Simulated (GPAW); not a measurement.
Input of a GPAW 26.7.0 run:

Contents of run.py:

```python
from ase.calculators.mixing import SumCalculator
from ase.filters import FrechetCellFilter
from ase.io import read, write
from ase.optimize import BFGS
from dftd3.ase import DFTD3
from gpaw import GPAW, PW

atoms = read('POSCAR')

calc = GPAW(mode=PW(600),
            xc='PBE',
            kpts={'size': (8, 8, 4), 'gamma': True},
            occupations={'name': 'fermi-dirac', 'width': 0.05},
            nbands=24,
            convergence={'density': 1e-05, 'forces': 0.0001},
            maxiter=150,
            txt='gpaw.txt')
atoms.calc = SumCalculator([calc, DFTD3(method='pbe', damping='d3bj')])
opt = BFGS(FrechetCellFilter(atoms), trajectory='relax.traj', logfile='-')
done = opt.run(fmax=0.05, steps=40)
calc.write('gs.gpw')
write('result.traj', atoms)
print('Converged:', done)
print('Cell:', atoms.cell.cellpar().round(4))
print('Volume:', round(atoms.get_volume(), 4))
print(atoms.get_scaled_positions().round(5))
```

POSCAR

```
HfTe2
1.0
    3.9924001523      0.0000000000      0.0000000000
   -1.9962000762      3.4575199540      0.0000000000
    0.0000000000      0.0000000000      7.0323627100
Hf Te
1 2
Direct
    0.0000000000      0.0000000000      0.0000000000
    0.6666666667      0.3333333333      0.7526993500
    0.3333333333      0.6666666667      0.2473006500
```

Potentials or basis: GPAW PAW data sets (gpaw-data 1.2.1), pw.

Command:

```sh
$ OMP_NUM_THREADS=1 python run.py
```

(1) What does it give for the band gap on the k mesh?

(2) Predict the dispersion energy per atom.

(3) Predict the relaxed cell.

Answers

(1) none (metal or under the smearing width).

(2) -0.458 eV.

(3) a = 3.891 Å, b = 3.891 Å, c = 6.533 Å, α = 90.00°, β = 90.00°, γ = 120.00°.

Caveat: the real-space grid changes only in steps as the cell moves.

Time and hardware: the PBE+D3(BJ) cell relaxation behind this (3 atoms in its input) took 8.3 min (wall time) on one thread of Arm Neoverse V1. The host was shared with other jobs.
